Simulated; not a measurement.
# Al on a Ga site in Ga2O3

All numbers are calculated (PBEsol, no spin polarisation, no spin-orbit coupling; PAW set soft_2, 420 eV, k-mesh 2×2×2 shifted by half a step), not measured.

The relaxed host crystal (Kohn–Sham gap 2.22 eV):

```cif
data_structure
_symmetry_space_group_name_H-M 'P 1'
_symmetry_Int_Tables_number 1
_cell_length_a 6.3250
_cell_length_b 6.3250
_cell_length_c 5.8105
_cell_angle_alpha 103.298
_cell_angle_beta 103.298
_cell_angle_gamma 27.879
_cell_volume 105.60
loop_
_atom_site_label
_atom_site_type_symbol
_atom_site_fract_x
_atom_site_fract_y
_atom_site_fract_z
_atom_site_occupancy
Ga1 Ga 0.34127 0.34127 0.68542 1
Ga2 Ga 0.65873 0.65873 0.31458 1
Ga3 Ga 0.90948 0.90948 0.20461 1
Ga4 Ga 0.09052 0.09052 0.79539 1
O1 O 0.50377 0.50377 0.74407 1
O2 O 0.49623 0.49623 0.25593 1
O3 O 0.82678 0.82678 0.43723 1
O4 O 0.17322 0.17322 0.56277 1
O5 O 0.16527 0.16527 0.10959 1
O6 O 0.83473 0.83473 0.89041 1
```

Supercell of 40 atoms, rows of the matrix [[1,0,1],[-1,2,0],[-2,2,1]] times the cell vectors; Al on a Ga site at (0.341, 0.341, 0.685) in fractions of the cell above. Atoms are relaxed at the host's cell.

Distances from the Al atom (Å), by shell of the perfect crystal:

```
shell      perfect crystal    relaxed, charge 0
  3 O                 1.95                 1.89
  3 O  2.06 (2.02 to 2.08)  1.99 (1.96 to 2.00)
 2 Ga                 3.05                 3.03
 2 Ga                 3.11                 3.09
```

```
charge  gap of the cell on the mesh (eV)           carriers
     0                              3.19  none in the bands
```

On this mesh the host's own supercell has a gap of 3.17 eV.

Formation energy of the neutral defect: -2.84 eV, taking atoms from and to the elements' standard states (no corrections for gases), so it belongs to those chemical potentials alone.

A negative value doesn't mean that the atoms enter by themselves: with the elements as reservoirs, compounds of them would form first.

Caveats: semilocal functionals make gaps too small, which shifts levels too; small supercell, so energies and levels can be off by tenths of an eV; only one start was made, so other minima are possible.

Aluminium substitutes for gallium as an isovalent cation: both are trivalent, so the neutral cell has no carriers in the bands, and the nearly unchanged gap (3.19 against 3.17 eV) gives no sign of a defect level inside it. The listed Al–O distances shorten from 1.95 to 1.89 Å and from 2.06 to 1.99 Å, as expected for the smaller Al ion, while the nearest Ga atoms hardly move. The misfit is thus taken up mainly by the oxygen atoms.

The negative formation energy probably reflects the stronger bonding of Al to oxygen, the same preference that makes alumina more stable than gallium oxide relative to the elements. It is therefore not a measure of the mixing energy of the two oxides.

The host gap of 2.22 eV lies well below the supercell value probably because the shifted mesh misses the zone centre, where the dispersive, Ga s-derived conduction band has its minimum. The small difference between the two supercell gaps therefore doesn't quantify the gap widening known from alloying with Al.

Time and hardware: 4 of the runs behind this (inputs of 10 to 40 atoms) took 12 to 94 s of wall time each, on 8 threads of Arm Neoverse N1. For example: PBEsol single point (40 atoms), 12 s; PBEsol cell relaxation (10 atoms), 31 s; PBEsol relaxation (40 atoms), 94 s. Launch command: `dft run input.yaml --threads 8 --pin off --max-ram 16384MiB --backend cpu --events-out ev --progress --plain --runs-dir out`. This isn't a like-for-like benchmark. The machines were shared with other jobs. The program was a development build.
